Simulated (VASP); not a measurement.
A calculation with VASP 6.6.1 of ZnCo3C (ASE script, Cartesian positions):

The input run.py:

```python
from ase.calculators.vasp import Vasp
from ase.dft.bandgap import bandgap
from ase.io import read

atoms = read('ZnCo3C.xyz')
atoms.set_initial_magnetic_moments([0.0, 2.0, 2.0, 2.0, 0.0])
calc = Vasp(
    directory='calc',
    xc='pbe',
    pp='PBE',
    setups='recommended',
    prec='Accurate',
    encut=520,
    ediff=1e-06,
    ismear=0,
    sigma=0.02,
    lreal=False,
    lasph=True,
    nelm=150,
    algo='Normal',
    isif=2,
    lwave=False,
    lcharg=False,
    ispin=2,
    lorbit=11,
    lmaxmix=4,
    kpts=[7, 7, 7],
    gamma=True,
    nbands=34,
)
atoms.calc = calc

print('energy (eV):', atoms.get_potential_energy())
print('free energy (eV):', atoms.get_potential_energy(force_consistent=True))
print('forces (eV/A):')
print(atoms.get_forces())
print('stress (eV/A^3, Voigt):', atoms.get_stress())
print('Fermi level (eV):', calc.get_fermi_level())
print('moment (muB):', atoms.get_magnetic_moment())
print('site moments (muB):', atoms.get_magnetic_moments())
gap, top, bottom = bandgap(calc)
print('band gap (eV):', gap, 'from (spin, k, band)', top, 'to', bottom)
```

Contents of ZnCo3C.xyz:

```xyz
5
Lattice="3.7269543600 0.0000000000 0.0000000000 0.0000000000 3.7269543600 0.0000000000 0.0000000000 0.0000000000 3.7269543600" Properties=species:S:1:pos:R:3 pbc="T T T"
Zn     0.0000000000      0.0000000000      0.0000000000
Co     1.8634771800      0.0000000000      1.8634771800
Co     1.8634771800      1.8634771800      0.0000000000
Co     0.0000000000      1.8634771800      1.8634771800
C      1.8634771800      1.8634771800      1.8634771800
```

Potentials or basis: VASP PAW PBE potentials, release 64 (Zn, Co, C).

Launch:

```bash
$ python run.py
```

The cell comes from a database or a generator and needn't be the stable form of this composition.

Problem. Write the same calculation in another form: native input, structure from a POSCAR.

Solution. As run:

File INCAR:

```
SYSTEM = ZnCo3C
PREC     = Accurate       ! precision mode
ENCUT    = 520            ! plane-wave cutoff, eV
EDIFF    = 1E-6           ! SCF threshold, eV
ISMEAR   = 0              ! smearing method
SIGMA    = 0.02           ! smearing width, eV
LREAL    = .False.        ! projectors in reciprocal space
LASPH    = .True.         ! aspherical terms in the spheres
NELM     = 120            ! most SCF steps
ALGO     = Fast           ! electronic algorithm
ISIF     = 2              ! what is computed and relaxed
LWAVE    = .False.        ! write WAVECAR
LCHARG   = .False.        ! write CHGCAR
ISPIN    = 2              ! spin polarisation
MAGMOM   = 0 2 2 2 0      ! initial moments
LORBIT   = 11             ! projections on sites
LMAXMIX  = 4              ! l up to which the mixer works
GGA      = PE             ! functional
NBANDS   = 34             ! bands
```

File KPOINTS:

```
Automatic mesh
0
Gamma
  7 7 7
  0 0 0
```

POSCAR

```
ZnCo3C
1.0
    3.7269543600      0.0000000000      0.0000000000
    0.0000000000      3.7269543600      0.0000000000
    0.0000000000      0.0000000000      3.7269543600
Zn Co C
1 3 1
Cartesian
    0.0000000000      0.0000000000      0.0000000000
    1.8634771800      0.0000000000      1.8634771800
    1.8634771800      1.8634771800      0.0000000000
    0.0000000000      1.8634771800      1.8634771800
    1.8634771800      1.8634771800      1.8634771800
```

Potentials or basis: VASP PAW PBE potentials, release 64 (Zn, Co, C).

Launch:

```console
$ cat potpaw_PBE.64/Zn/POTCAR potpaw_PBE.64/Co/POTCAR potpaw_PBE.64/C/POTCAR > POTCAR
$ mpirun -np 1 vasp_std > vasp.out
```

Both were run:

|  | ASE script, Cartesian positions | native input, structure from a POSCAR |
| --- | --- | --- |
| Pressure | 1.0 GPa | 1.0 GPa |
| Band gap on the k mesh | none (metal or under the smearing width) | none (metal or under the smearing width) |
| Net moment | 1.08 μB per cell | 1.08 μB per cell |
| Site moments | Zn -0.03; Co +0.40; C -0.03 μB | Zn -0.03; Co +0.40; C -0.03 μB |
| Valence electrons inside the program's atomic spheres | Zn 10.82; Co 8.49; C 2.48 | Zn 10.82; Co 8.49; C 2.48 |

Keys that steer only the numerical path or the files written may differ.

Of two timed runs behind this (PBE single point; inputs of 5 atoms), the shorter needed 41 s of wall time and the longer 45 s, on one MPI rank of AMD EPYC 9R45 (Zen 5). The hosts were shared, so the times are rough.
